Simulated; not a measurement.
Runs of the program on HgS. The structure is cubic, space group Fm-3m (No. 225). The conventional cell has a = 5.582 Å, b = 5.582 Å, c = 5.582 Å, α = 90.00°, β = 90.00°, γ = 90.00°. Hg (site symmetry m-3m) has 6 S at 2.79 Å as nearest neighbours. S (site symmetry m-3m) is surrounded by 6 Hg at 2.79 Å. Measurements of this composition are mostly on another form, of space group No. 152.

| task | level | cell | cutoff (eV) | smearing | gap on the mesh (eV) | pressure (GPa) | relaxed volume (Å³/atom) |
| --- | --- | --- | --- | --- | --- | --- | --- |
| single point | PBE | as given | 202 | gaussian 0.025 eV | none | -0.7 | - |
| single point | PBE | as given | 202 | gaussian 0.018 eV | none | -0.7 | - |
| single point | PBE | as given | 202 | gaussian 0.026 eV | none | -0.7 | - |
| single point | RPBE | as given | 202 | gaussian 0.1 eV | none | 1.9 | - |
| band structure | PBE | as given | 202 | fermi-dirac 0.05 eV | - | -0.6 | - |
| relaxation of cell and atoms | BLYP+D4 | relaxed | - | fermi-dirac 0.05 eV | - | 0.0 | (a) |
| relaxation of cell and atoms | revPBE+D3(BJ) | relaxed | - | fermi-dirac 0.05 eV | - | 0.0 | 20.36 |
| single point | PBE | as given | 202 | gaussian 0.016 eV | none | -0.7 | - |

Alike in all rows: potentials or basis all-electron LAPW, scalar-relativistic; no spin polarisation; k mesh 8 × 8 × 8; basis error allowed 0.001 eV/atom.

Problem. Estimate the missing entries.

Solution. (a) 21.54.

Caveats: spin-orbit coupling is left out, which moves the levels of the heavy elements (some runs).

A k mesh can miss the band edges, and the runs leave out spin-orbit coupling on Hg.

A gap of «none» marks a metal or a gap under the smearing width.

Wall-clock times with 2 atoms in the input: RPBE single point, 4.7 s; PBE single point (4 runs), 4.6 to 6.8 s each; PBE band structure, 11 s; BLYP+D4 cell relaxation, 14 s; revPBE+D3(BJ) cell relaxation, 16 s. They ran on one thread of various Arm Neoverse and Intel Xeon processors. Launch command: `dft run input.yaml --threads 1 --pin off --max-ram 3072MiB --backend cpu --events-out ev --progress --plain --runs-dir out`. Each time covers all that its run computed. The hosts were shared, so the times are rough. The program was a development build.
